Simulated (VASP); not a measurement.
# GaSe (P6_3/mmc) in VASP: a series of runs

The runs below take GaSe through dielectric tensor, optical spectrum, density of states, electric field gradients, core levels, with LDA.

Everything below comes from runs of VASP 6.6.1. Logs are shortened: lines on timing, memory, paths and dates and some standing lists are left out, and cuts for length are marked.

**1. The crystal as given**

The structure is hexagonal, space group P6_3/mmc (No. 194). Conventional cell: a = 3.742 Å, b = 3.742 Å, c = 15.919 Å, α = 90.00°, β = 90.00°, γ = 120.00°. Se (site symmetry 3m) has 3 Ga at 2.48 Å as nearest neighbours. Ga (site symmetry 3m) has 1 Ga at 2.32 Å and 3 Se at 2.48 Å as nearest neighbours.

**2. Dielectric tensor, LDA**

The input, INCAR:

```
PREC = Accurate ; ENCUT = 520
EDIFF = 1E-8 ; ISMEAR = 0
SIGMA = 0.02 ; LREAL = F
LASPH = T ; NELM = 80
ALGO = Fast ; ISIF = 2
LWAVE = F ; LCHARG = F
GGA = CA ; LEPSILON = T
```

The input, KPOINTS:

```
Automatic mesh
0
Gamma
  6 6 2
```

The input, POSCAR:

```
GaSe
1.0
    3.7420000000      0.0000000000      0.0000000000
   -1.8710000000      3.2406670610      0.0000000000
    0.0000000000      0.0000000000     15.9190000000
Se Ga
4 4
Direct
    0.6666666667      0.3333333333      0.4000000000
    0.3333333333      0.6666666667      0.9000000000
    0.6666666667      0.3333333333      0.1000000000
    0.3333333333      0.6666666667      0.6000000000
    0.6666666667      0.3333333333      0.8230000000
    0.3333333333      0.6666666667      0.3230000000
    0.6666666667      0.3333333333      0.6770000000
    0.3333333333      0.6666666667      0.1770000000
```

Potentials or basis: VASP PAW LDA potentials, release 64 (Se, Ga_d).

Started as:

```sh
> cat potpaw_LDA.64/Se/POTCAR potpaw_LDA.64/Ga_d/POTCAR > POTCAR
> mpirun -np 1 vasp_std > vasp.out
```

OUTCAR:

```text
PREC = Accurate
   ENCUT = 520
   EDIFF = 1E-8
   ISMEAR = 0
   LREAL = F
   LASPH = T
   NELM = 80
   ISIF = 2
   GGA = CA
   LEPSILON = T

 ion  position               nearest neighbor table
   1  0.667  0.333  0.400-   6 2.48   6 2.48   6 2.48
   2  0.333  0.667  0.900-   5 2.48   5 2.48   5 2.48
   3  0.667  0.333  0.100-   8 2.48   8 2.48   8 2.48
   4  0.333  0.667  0.600-   7 2.48   7 2.48   7 2.48
   5  0.667  0.333  0.823-   7 2.32   2 2.48   2 2.48   2 2.48
   6  0.333  0.667  0.323-   8 2.32   1 2.48   1 2.48   1 2.48
   7  0.667  0.333  0.677-   5 2.32   4 2.48   4 2.48   4 2.48
   8  0.333  0.667  0.177-   6 2.32   3 2.48   3 2.48   3 2.48

  LATTYP: Found a hexagonal cell.
 ALAT       =     3.7420000000
 C/A-ratio  =     4.2541421700

  Lattice vectors:

 A1 = (   3.7420000000,   0.0000000000,   0.0000000000)
 A2 = (  -1.8710000000,   3.2406670610,   0.0000000000)
 A3 = (   0.0000000000,   0.0000000000,  15.9190000000)

Analysis of symmetry for initial positions (statically):
=====================================================================
 Subroutine PRICEL returns:
 Original cell was already a primitive cell.

 Routine SETGRP: Setting up the symmetry group for a
 hexagonal supercell.

 Subroutine GETGRP returns: Found 24 space group operations
 (whereof 12 operations were pure point group operations)
 out of a pool of 24 trial point group operations.

The static configuration has the point symmetry D_3d.
 The point group associated with its full space group is D_6h.

Analysis of symmetry for dynamics (positions and initial velocities):
=====================================================================
 Subroutine PRICEL returns:
 Original cell was already a primitive cell.

 Routine SETGRP: Setting up the symmetry group for a
 hexagonal supercell.

 Subroutine GETGRP returns: Found 24 space group operations
 (whereof 12 operations were pure point group operations)
 out of a pool of 24 trial point group operations.

The dynamic configuration has the point symmetry D_3d.
 The point group associated with its full space group is D_6h.

 Subroutine INISYM returns: Found 24 space group operations
 (whereof 12 operations are pure point group operations),
 and found     1 'primitive' translations

----------------------------------------------------------------------------------------

                                     Primitive cell

  volume of cell :     193.0430

  direct lattice vectors                    reciprocal lattice vectors
     3.742000000  0.000000000  0.000000000     0.267236772  0.154289222  0.000000000
    -1.871000000  3.240667061  0.000000000     0.000000000  0.308578444  0.000000000
     0.000000000  0.000000000 15.919000000     0.000000000  0.000000000  0.062818016

  length of vectors
     3.742000000  3.742000000 15.919000000     0.308578444  0.308578444  0.062818016

  position of ions in fractional coordinates (direct lattice)
     0.666666667  0.333333333  0.400000000
     0.333333333  0.666666667  0.900000000
     0.666666667  0.333333333  0.100000000
     0.333333333  0.666666667  0.600000000
     0.666666667  0.333333333  0.823000000
     0.333333333  0.666666667  0.323000000
     0.666666667  0.333333333  0.677000000
     0.333333333  0.666666667  0.177000000

  ion indices of the primitive-cell ions
   primitive index   ion index
                 1           1
                 2           2
                 3           3
                 4           4
                 5           5
                 6           6
                 7           7
                 8           8

----------------------------------------------------------------------------------------

 KPOINTS: Automatic mesh

Automatic generation of k-mesh.
[... 107 lines left out ...]
  band No.  band energies     occupation
      1     -12.0263      2.00000
      2     -12.0262      2.00000
      3     -11.8396      2.00000
      4     -11.8396      2.00000
      5     -11.8395      2.00000
      6     -11.8395      2.00000
[... 661 lines left out ...]
     44       7.2340      0.00000
     45       7.9640      0.00000

  FORCE on cell =-STRESS in cart. coord.  units (eV):
  Direction    XX          YY          ZZ          XY          YZ          ZX
  --------------------------------------------------------------------------------------
  -------------------------------------------------------------------------------------
  Total       -2.8986775     -2.8986775      0.0100374      0.0000000      0.0000000      0.0000000
  in kB      -24.0578328    -24.0578328      0.0833060      0.0000000      0.0000000      0.0000000
  external PRESSURE =     -16.0107865 kB  Pullay stress =       0.0000000 kB

 VOLUME and BASIS-vectors are now :
 -----------------------------------------------------------------------------
  energy-cutoff  :      520.00
  volume of cell :      193.04
      direct lattice vectors                 reciprocal lattice vectors
     3.742000000  0.000000000  0.000000000     0.267236772  0.154289222  0.000000000
    -1.871000000  3.240667061  0.000000000     0.000000000  0.308578444  0.000000000
     0.000000000  0.000000000 15.919000000     0.000000000  0.000000000  0.062818016

 POSITION                                       TOTAL-FORCE (eV/Angst)
 -----------------------------------------------------------------------------------
      1.87100      1.08022      6.36760         0.000000     -0.000000     -0.539863
     -0.00000      2.16044     14.32710        -0.000000      0.000000     -0.539863
      1.87100      1.08022      1.59190         0.000000     -0.000000      0.539863
     -0.00000      2.16044      9.55140        -0.000000     -0.000000      0.539863
      1.87100      1.08022     13.10134        -0.000000     -0.000000      1.225805
     -0.00000      2.16044      5.14184        -0.000000      0.000000      1.225805
      1.87100      1.08022     10.77716         0.000000      0.000000     -1.225805
     -0.00000      2.16044      2.81766        -0.000000     -0.000000     -1.225805
 -----------------------------------------------------------------------------------
    total drift:                               -0.000000      0.000000      0.000000

  FREE ENERGIE OF THE ION-ELECTRON SYSTEM (eV)
  ---------------------------------------------------
  free  energy   TOTEN  =       -35.2358198854 eV

  energy  without entropy=      -35.2358198854  energy(sigma->0) =      -35.23581989

 HEAD OF MICROSCOPIC STATIC DIELECTRIC TENSOR (INDEPENDENT PARTICLE, excluding Hartree and local field effects)
 ------------------------------------------------------
          10.468121     0.000000    -0.000000
           0.000000    10.468121     0.000000
          -0.000000     0.000000    10.763739
 ------------------------------------------------------

 Free energy of the ion-electron system (eV)
  ---------------------------------------------------
  ---------------------------------------------------
  free energy    TOTEN  =        -4.92221358 eV

  energy without entropy =       -4.92221358

------------------------ aborting loop because EDIFF is reached ----------------------------------------

--------------------------------------- Ionic step        2  -------------------------------------------

------------------------ aborting loop because EDIFF is reached ----------------------------------------

--------------------------------------- Ionic step        3  -------------------------------------------

 Free energy of the ion-electron system (eV)
  ---------------------------------------------------
  ---------------------------------------------------
  free energy    TOTEN  =        -4.08370743 eV

  energy without entropy =       -4.08370743

------------------------ aborting loop because EDIFF is reached ----------------------------------------

 PIEZOELECTRIC TENSOR FIELD DIRECTION 3  (e Angst)
 -----------------------------------------------------------------------------
     0.00004  0.00000  0.00000           ( -0.00000 -0.00000  0.00000)
     0.00000  0.00004 -0.00000           (  0.00000 -0.00000 -0.00000)
     0.00000  0.00000 -0.00000           (  0.00000 -0.00000  0.00000)

 PIEZOELECTRIC TENSOR FIELD DIRECTION 3  (C/m^2)
 -----------------------------------------------------------------------------
     0.00000  0.00000  0.00000
     0.00000  0.00000 -0.00000
     0.00000  0.00000 -0.00000

 MACROSCOPIC STATIC DIELECTRIC TENSOR (including local field effects in DFT)
 ------------------------------------------------------
           9.666508     0.000000     0.000000
           0.000000     9.666508    -0.000000
          -0.000000     0.000000     8.265636
 ------------------------------------------------------

 PIEZOELECTRIC TENSOR (including local field effects)  for field in x, y, z        (e  Angst)
          XX          YY          ZZ          XY          YZ          ZX
  --------------------------------------------------------------------------------
  x     0.00000     0.00000     0.00000     0.00000     0.00000     0.00000
  y     0.00000     0.00000     0.00000     0.00000     0.00000     0.00000
  z     0.00000     0.00000     0.00000     0.00000     0.00000     0.00000

 PIEZOELECTRIC TENSOR (including local field effects)  for field in x, y, z        (C/m^2)
          XX          YY          ZZ          XY          YZ          ZX
  --------------------------------------------------------------------------------
  x     0.00000     0.00000     0.00000     0.00000     0.00000     0.00000
  y     0.00000     0.00000     0.00000     0.00000     0.00000     0.00000
  z     0.00000     0.00000     0.00000     0.00000     0.00000     0.00000

 BORN EFFECTIVE CHARGES (including local field effects) (in |e|, cummulative output)
 ---------------------------------------------------------------------------------
 ion    1
    1    -2.28968     0.00000    -0.00000
    2     0.00000    -2.28968    -0.00000
    3    -0.00000     0.00000    -0.85161
 ion    2
    1    -2.28968     0.00000     0.00000
    2     0.00000    -2.28968     0.00000
    3    -0.00000    -0.00000    -0.85161
 ion    3
    1    -2.28968     0.00000     0.00000
    2     0.00000    -2.28968     0.00000
    3     0.00000    -0.00000    -0.85161
 ion    4
    1    -2.28968     0.00000    -0.00000
    2     0.00000    -2.28968    -0.00000
    3     0.00000     0.00000    -0.85161
 ion    5
    1     2.28968     0.00000    -0.00000
    2     0.00000     2.28968     0.00000
    3     0.00000    -0.00000     0.85161
 ion    6
    1     2.28968     0.00000     0.00000
    2     0.00000     2.28968    -0.00000
    3     0.00000     0.00000     0.85161
 ion    7
    1     2.28968     0.00000     0.00000
    2     0.00000     2.28968    -0.00000
    3    -0.00000     0.00000     0.85161
 ion    8
    1     2.28968     0.00000    -0.00000
    2     0.00000     2.28968     0.00000
    3     0.00000     0.00000     0.85161
```

Run time: 28 min. Hardware: 1 thread of Intel Xeon Platinum 8488C (Sapphire Rapids), shared host; peak memory 0.62 GiB.

Results:

| Quantity | Value |
| --- | --- |
| Band gap on the k mesh | 0.99 eV, direct |
| Electronic dielectric tensor (diagonal) | 9.67, 9.67, 8.27 |
| Born charges (mean of the diagonal) | Se -1.81; Ga +1.81 e |

Electronic dielectric tensor:
```
9.67 0.00 0.00
0.00 9.67 0.00
0.00 0.00 8.27
```

Born effective charge tensors (e):
atom 1, Se
```
-2.29  0.00  0.00
 0.00 -2.29  0.00
 0.00  0.00 -0.85
```
atom 2, Se
```
-2.29  0.00  0.00
 0.00 -2.29  0.00
 0.00  0.00 -0.85
```
atom 3, Se
```
-2.29  0.00  0.00
 0.00 -2.29  0.00
 0.00  0.00 -0.85
```
atom 4, Se
```
-2.29  0.00  0.00
 0.00 -2.29  0.00
 0.00  0.00 -0.85
```
atom 5, Ga
```
2.29 0.00 0.00
0.00 2.29 0.00
0.00 0.00 0.85
```
atom 6, Ga
```
2.29 0.00 0.00
0.00 2.29 0.00
0.00 0.00 0.85
```
atom 7, Ga
```
2.29 0.00 0.00
0.00 2.29 0.00
0.00 0.00 0.85
```
atom 8, Ga
```
2.29 0.00 0.00
0.00 2.29 0.00
0.00 0.00 0.85
```

[end of part 1 of 4]
